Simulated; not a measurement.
Crystal: CuO (Tenorite).

```
Cu O
1.0
     2.34465   -1.71340    0.00000
     2.34465    1.71340    0.00000
    -0.86055    0.00000    5.05944
Cu O
2 2
Direct
  0.49680 0.00320 0.50000
  0.00320 0.49680 0.00000
  0.40560 0.57140 0.75370
  0.57140 0.40560 0.25370
```

Base run:

```yaml
Program: an electronic-structure code
Functional: PBE
Potentials_or_basis: SPMS NC
Cutoff: "1034 eV (not typed: the program's choice for these potentials)"
k_mesh: 10 × 10 × 5
Occupations: fermi-dirac, width 0.05 eV
Spin: no spin polarisation
```

Its results: band gap on the k mesh none (metal or under the smearing width); pressure 6.1 GPa; largest force 0.777 eV/Å.

The run is repeated on the same cell with these changes: potentials or basis from SPMS NC to built-in PAW earlier set; cutoff from 1034 eV (not typed: the program's choice for these potentials) to 1050 eV. What comes out?

Band gap on the k mesh none (metal or under the smearing width); pressure 5.7 GPa; largest force 0.760 eV/Å.

Caveats: the run has no spin polarisation; semilocal functionals often make such compounds metallic where correlation or magnetic order opens a gap, which also shifts bond lengths.

Cost: of two timed runs behind this (PBE band structure; inputs of 4 atoms), the shorter needed 34 s of wall time and the longer 35 s, on 2 threads of Intel Xeon 6975P-C (Granite Rapids). The hosts were shared, and the program was a development build.
